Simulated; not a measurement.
An input (plane waves, PAW) for LaGe that has something wrong with it:

```yaml
crystal:
  lattice:
    - [2.290618432, -6.9791947143, 0.0]
    - [2.290618432, 6.9791947143, 0.0]
    - [0.0, 0.0, 6.7466577208]
  atoms:
    - { symbol: La, position: [0.9539267849, 0.0460732151, 0.75] }
    - { symbol: La, position: [0.0460732151, 0.9539267849, 0.25] }
    - { symbol: La, position: [0.7736112524, 0.2263887476, 0.25] }
    - { symbol: La, position: [0.2263887476, 0.7736112524, 0.75] }
    - { symbol: Ge, position: [0.5998140013, 0.4001859987, 0.5569351028] }
    - { symbol: Ge, position: [0.4001859987, 0.5998140013, 0.0569351028] }
    - { symbol: Ge, position: [0.4001859987, 0.5998140013, 0.4430648972] }
    - { symbol: Ge, position: [0.5998140013, 0.4001859987, 0.9430648972] }
basis:
  ecutwfc: 500
  ecutrho_ratio: 4
kpoints:
  mp_grid: { grid: [8, 8, 4] }
hamiltonian:
  xc: r2scan
scf:
  occupations: { method: fixed }
  max_iter: 75
output:
  forces: true
  stress: true
```

Launched as:
```sh
dft run input.yaml --threads 4 --pin off --max-ram 8192MiB --backend cpu --events-out ev --progress --plain --runs-dir out
```

Task: What is wrong with it?

Result: Fixed occupations whatever the gap. Against the sound input: scf.occupations: {"method": "gaussian", "width": 0.05} → {"method": "fixed"} (the cap on iterations is only a precaution).

What the program printed:

SCF trace (energy estimate counted from the last row):
```tsv
iteration	ΔE (eV)	density residual (eV)
1	0.183	3.66e-1
2	-4.9e-04	4.38e-2
3	2.1e-03	6.68e-3
4	8.6e-04	8.40e-4
5	5.6e-05	2.92e-4
6	1.4e-05	2.32e-5
7	1.0e-06	4.10e-6
8	0.000	3.29e-7
9	0.000	2.54e-8
```

```
SCF 1 converged in 9 iterations: F = -42277.730989 eV  dr2 = 2.54e-8
SCF converged after 9 iterations
Free energy (F): -42277.730989 eV
E sigma→0 (E₀):  -42277.730989 eV
Fermi energy:    11.737664 eV
--- Forces (eV/Å), atoms counted from 1 ---
  atom   1  La     0.00000000    -0.08712697     0.00000000
  atom   2  La     0.00000000     0.08712697     0.00000000
  atom   3  La     0.00000000     0.01596189     0.00000000
  atom   4  La     0.00000000    -0.01596189     0.00000000
  atom   5  Ge     0.00000000     0.00770616     0.09341943
  atom   6  Ge     0.00000000    -0.00770616     0.09341943
  atom   7  Ge     0.00000000    -0.00770616    -0.09341943
  atom   8  Ge     0.00000000     0.00770616    -0.09341943
--- Stress (GPa, compression-positive) ---
        0.036426       0.000000       0.000000
        0.000000       0.091817       0.000000
        0.000000       0.000000      -0.104042
  P = ⅓ Tr σ = 0.0081 GPa (0.081 kbar)
```

The run converged all the same; its warnings (band overlap at count, metallic iterate) point to the fault. Its energy lies 17 meV/atom from the sound one. It ran for 38 s on 4 threads of Arm Neoverse V1, with other jobs on the host, peak memory 1.7 GiB. The run before the change (r²SCAN, 500 eV, 8×8×4 mesh) gave:

```tsv
run	P (GPa)	gap on the mesh (eV)	cell moment (μB)	largest force component (eV/Å)
sound	0.0	metal	–	0.009
spoiled	0.0	metal	–	0.093
```

The chain of runs began from a cell as deposited in COD, expanded in volume.
